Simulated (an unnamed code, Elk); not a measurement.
## Code against code: LaMg (Pm-3m)

```
La Mg
1.0
     3.96500    0.00000    0.00000
     0.00000    3.96500    0.00000
     0.00000    0.00000    3.96500
La Mg
1 1
Cartesian
  1.9825 1.9825 1.9825
  0.0000 0.0000 0.0000
```

Cell and positions are as listed in the database, not relaxed. Both programs use PBEsol, scalar-relativistic bands, a 8×8×8 mesh for the density and a 12×12×12 mesh for the levels. Elk 11.2.3 with local patches: APW+lo, RKmax 7.5, extra and conduction local orbitals on the fine mesh. The unnamed code: LAPW with a basis error target of 1 meV/atom.

Problem. How do the interband spectra along x compare, as means of ε₂ over windows of 3 eV (independent particles; Gaussian lines of σ = 0.15 eV in the unnamed code, Lorentzian lines of half width 0.14 eV in Elk)?

Solution. 

```
window (eV)   Elk  unnamed  unnamed/Elk
     3 to 6  5.13    5.10        0.99
     6 to 9  1.29    1.19        0.92
    9 to 12  0.26    0.21        0.81
   12 to 15  0.17    0.14        0.81
   15 to 18  0.99    1.00        1.01
   18 to 21  1.31    1.34        1.02
   21 to 24  0.70    0.71        1.02
   24 to 27  0.33    0.32        0.98
```

Lorentzian tails move some weight between windows, most of all next to a gap or a strong peak.

Problem. And the Drude plasma energy along x?

Solution. Elk's sum at the mesh points (smearing 0.14 eV) gives 3.50 eV, the unnamed code's at the mesh points (smearing 0.027 eV) 3.07 eV, and a sum over the unnamed code's slopes with each state quadratic over its cell 3.75 eV. Sums at mesh points hang on mesh and smearing, so their spread is mostly sampling and not basis.

Known limits: these sums move with the mesh, by several per cent and more for small sheets.

Wall-clock times with 2 atoms in the input: PBEsol band structure in the unnamed code, 1.8 min on one thread of Arm Neoverse V1. The times give a sense of scale. The hosts were shared, so the times are rough. The unnamed code was a development build.
